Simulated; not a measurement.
# GaAsO4: ⁷⁵As nuclear quadrupole resonance

Cell: a measured structure from the Crystallography Open Database (COD), its atoms then relaxed with PBE in this cell.

Space group P3_121 (No. 152); a = 4.9940, c = 11.3871 Å, γ = 120.00°.

```
site  Wyckoff  site symmetry       x       y       z
  Ga       3a            .2.  0.4468  0.0000  0.3333
  As       3b            .2.  0.4455  0.0000  0.8333
  O7       6c              1  0.3919  0.3227  0.3805
 O13       6c              1  0.3905  0.2997  0.8696
```

One atom of each set is listed.

All values are calculated (DFT, PBE, plane waves and PAW, scalar-relativistic, 420 eV cutoff, Γ-centred 5×5×2 k-points, Fermi–Dirac smearing 0.02 eV), not measured.

⁷⁵As: I = 3/2, Q = 311.0 mb (year-2017 value). Static lattice, zero field.

Question: At which frequencies do the ⁷⁵As NQR lines lie?

Answer: For I = 3/2 there is one line, ν = (|C_Q|/2)(1 + η²/3)^½.

| site | atoms | V_zz (10²¹ V/m²) | C_Q (MHz) | η | line frequencies (MHz) |
| --- | --- | --- | --- | --- | --- |
| As | 3 | -0.76 | -5.72 | 0.01 | 2.86 |

A run of the calculation behind this (18 atoms in its input) took 93 s (wall time) on one thread of Intel Xeon Platinum 8375C (Ice Lake). Command: `dft run input.yaml --threads 1 --pin off --max-ram 2560MiB --backend cpu --events-out ev --progress --plain --runs-dir out`. The host was shared with other jobs. The program was a development build.
